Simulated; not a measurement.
## Electric field gradients in KZnAs

```xyz
6
Lattice="4.2300 0.0000 0.0000 -2.1150 3.6633 0.0000 0.0000 0.0000 10.2340" Properties=species:S:1:pos:R:3 pbc="T T T"
K     0.0000    0.0000    0.0000
K     0.0000    0.0000    5.1170
Zn    0.0000    2.4422    7.6755
Zn    2.1150    1.2211    2.5585
As    0.0000    2.4422    2.5585
As    2.1150    1.2211    7.6755
```

Atom numbers follow the list: K1, K2, Zn3, Zn4, As5, As6.

The cell is COD entry 7221178, as deposited and not checked against the literature; nothing was relaxed.

All numbers are computed: DFT, PBE, all-electron PAW with datasets made for the crystal, scalar-relativistic; DFT, PBE, PAW with the program's default frozen-core files, scalar-relativistic.

For the crystal-made all-electron datasets (AE datasets): a Γ-centred 8×8×3 k mesh, Fermi–Dirac smearing of 0.05 eV, cutoff 320 eV (chosen by the program for this cell), no spin polarisation. PAW takes a cutoff of 420 eV at this cell. The runs share mesh, smearing and spin set-up.

Vzz is the principal value of largest size of the traceless field-gradient tensor, in 10²¹ V/m², and η = (Vxx − Vyy)/Vzz with |Vzz| ≥ |Vyy| ≥ |Vxx|.

```json
{"site": "K1", "site symmetry": "-3m.", "Vzz (η), AE datasets": "-1.26 (η = 0.00)", "Vzz (η), PAW": "-1.29 (η = 0.00)"}
{"site": "Zn3", "site symmetry": "-6m2", "Vzz (η), AE datasets": "11.89 (η = 0.00)", "Vzz (η), PAW": "11.73 (η = 0.00)"}
{"site": "As5", "site symmetry": "-6m2", "Vzz (η), AE datasets": "-6.20 (η = 0.00)", "Vzz (η), PAW": "-6.24 (η = 0.00)"}
```

The Cartesian tensor at Zn3 from AE datasets, in 10²¹ V/m²:

```
-5.94  0.00  0.00
 0.00 -5.94  0.00
 0.00  0.00 11.89
```

**Question.** Taking Q(K-39) = 0.0585 b, what quadrupole coupling constant follows at K1 from AE datasets?

**Answer.** Cq = eQVzz/h = 24.180 MHz × 0.0585 × (-1.26) = -1.78 MHz.

Run times: of two timed runs behind this (inputs of 6 atoms), the shorter took 24 s of wall time and the longer 30 s, on 2 threads (processor not recorded). The program was a development build.
